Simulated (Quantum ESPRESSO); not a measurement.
## SiC (Moissanite 3C) under changes of volume

One of the cells (10.346 Å³/atom); the others are scaled copies at fixed shape and fractional positions:

```
CELL_PARAMETERS angstrom
0.00000 2.17900 2.17900
2.17900 0.00000 2.17900
2.17900 2.17900 0.00000
ATOMIC_POSITIONS crystal
Si 0.00000 0.00000 0.00000
C 0.75000 0.75000 0.75000
```

| Item | Value |
| --- | --- |
| Program | Quantum ESPRESSO 7.5 |
| Functional | r2SCAN |
| Potentials or basis | SG15 PBE 1.2 |
| Cutoff | 1197 eV |
| Density cutoff | 4789 eV |
| k mesh | 8 × 8 × 8 |
| Occupations | fermi-dirac, width 0.05 eV |
| Spin | no spin polarisation |

```csv
volume (Å³/atom),energy over the lowest point (meV/atom),pressure (GPa),gap on the mesh (eV)
9.725,33.55,16.8,1.69
9.932,15.55,11.1,1.70
10.139,4.59,5.9,1.71
10.346,0.00,1.2,1.72
10.553,1.20,-3.0,1.73
10.760,7.66,-6.9,1.74
10.967,?,?,?
```

Q: What does the run at 10.967 Å³/atom give?

A: Energy over the lowest point 18.88 meV/atom; pressure -10.4 GPa; gap on the mesh 1.75 eV.

Worked out: A Birch-Murnaghan fit of order 3 (a polynomial in V^(-2/3)) to the other rows has its minimum at 10.40 Å³/atom with B0 = V·E''(V) = 219 GPa and B' = 3.9. It gives 18.89 meV/atom at 10.967 Å³/atom, against the run's 18.88, and -dE/dV = -10.4 GPa, against -10.4. A straight line through the other rows of the gap, of slope 0.494 eV per unit of ln V, extrapolates to 1.75 eV, against the run's 1.75.

Energies are extrapolated to zero smearing.

Caveats: the potentials were made for another functional, which shifts forces and pressure.

A mesh can miss the band edges.

Cost: 7 timed runs behind this (r2SCAN single point; inputs of 2 atoms) took 48 to 53 s of wall time each (median 51 s), on 4 MPI ranks of Arm Neoverse V2. Launch command: `OMP_NUM_THREADS=1 mpirun -n 4 pw.x -nk 4 -in pw.in > pw.out`. The hosts were shared with other jobs, which can slow a run.
